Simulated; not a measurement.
Crystal: BeSe.

```
CELL_PARAMETERS angstrom
0.00000 2.53500 2.53500
2.53500 0.00000 2.53500
2.53500 2.53500 0.00000
ATOMIC_POSITIONS crystal
Se 0.75000 0.75000 0.75000
Be 0.00000 0.00000 0.00000
```

- Program: an electronic-structure code
- Task: relaxation of cell and atoms
- Functional: HSEsol
- Potentials or basis: built-in PAW
- Cutoff: 420 eV (not typed: the program's choice for these potentials)
- k mesh: 5 × 5 × 5
- Occupations: fermi-dirac, width 0.05 eV
- Spin: no spin polarisation

At the start: volume 16.29 Å³/atom.

How do energy, volume and symmetry change on relaxing?

It ends after 4 steps and the volume is 16.77 Å³/atom (+2.9 %); space group F-43m (No. 216, to 0.05 Å).

Step by step:
| step | energy change (eV) | largest force (eV/Å) | volume (Å³) |
| --- | --- | --- | --- |
| 1 | 0.0000 | 0.0000 | 32.58 |
| 2 | -0.0071 | 0.0000 | 33.34 |
| 3 | -0.0073 | 0.0000 | 33.53 |
| 4 | -0.0075 | 0.0000 | 33.53 |

Final structure:
```yaml
crystal:
  lattice:
    - [0.00000, 2.55938, 2.55938]
    - [2.55938, 0.00000, 2.55938]
    - [2.55938, 2.55938, 0.00000]
  atoms:
    - { symbol: Se, position: [0.75000, 0.75000, 0.75000] }
    - { symbol: Be, position: [0.00000, 0.00000, 0.00000] }
```

Caveat: the k mesh is coarse (spacing up to 0.43 Å⁻¹), so the values aren't converged, least of all with exact exchange; the plane-wave basis is chosen anew once the cell has moved, so the energies of steps on either side of that aren't comparable; the PAW data sets come from PBE, with cores solved anew for the run's functional, which leaves a small shift of forces and pressure.

The HSEsol cell relaxation behind this (2 atoms in its input) needed 20 s of wall time on one NVIDIA H100 GPU, with 2 threads of AMD EPYC 7R13 (Zen 3). The host was shared, so the time is rough. The program was a development build.
